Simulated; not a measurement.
The system is CrBrO.

```
Br Cr O
1.0
     3.23200    0.00000    0.00000
     0.00000    3.86300    0.00000
     0.00000    0.00000    8.36000
Br Cr O
2 2 2
Direct
  0.50000 0.00000 0.68000
  0.00000 0.50000 0.32000
  0.00000 0.00000 0.89800
  0.50000 0.50000 0.10200
  0.50000 0.00000 0.03500
  0.00000 0.50000 0.96500
```

Base run:

| Quantity | Value |
| --- | --- |
| Program | unnamed code |
| Functional | PBEsol |
| Potentials or basis | built-in PAW |
| Cutoff | 420 eV (not typed: the program's choice for these potentials) |
| k mesh | 8 × 7 × 4 |
| Occupations | fermi-dirac, width 0.05 eV |
| Spin | collinear spin, ferromagnetic start |
| Starting moments | [0.0, 0.0, 3.0, 3.0, 0.0, 0.0] μB |

Its results: band gap on the k mesh 0.18 eV, indirect (least direct gap 0.32 eV); pressure 1.0 GPa; net moment 6.00 μB per cell; site moments Br +0.00; Cr +2.39; O +0.00 μB; largest force 1.078 eV/Å.

**Question.** The run is repeated on the same cell with these changes: functional from PBEsol to PBE. What comes out?

**Answer.** Band gap on the k mesh 0.34 eV, indirect (least direct gap 0.47 eV); pressure 5.6 GPa; net moment 6.00 μB per cell; site moments Br +0.01; Cr +2.39; O +0.01 μB; largest force 1.260 eV/Å.

PBE binds less tightly than PBEsol, so the same cell stands under more pressure.

Caveats: this functional lacks dispersion, which binds the layers, so the pressure and a relaxed spacing across them are unreliable; only a ferromagnetic start was run, and an antiferromagnetic order may lie lower in energy; forces of over 1 eV/Å show positions far from the minimum, so gaps and moduli don't describe the material at rest; the PAW data sets come from PBE, with cores solved anew for the run's functional, which leaves a small shift of forces and pressure (some runs).

A k mesh can miss the band edges.

Wall times with 6 atoms in the input: PBEsol band structure, 1.7 min; PBE band structure, 1.7 min. They ran on 2 threads of Intel Xeon at 2.5 GHz (Skylake/Cascade Lake). Launch command: `dft run input.yaml --threads 2 --pin off --max-ram 5632MiB --backend cpu --events-out ev --progress --plain --runs-dir out`. This isn't a like-for-like benchmark. The hosts were shared, and the program was a development build.
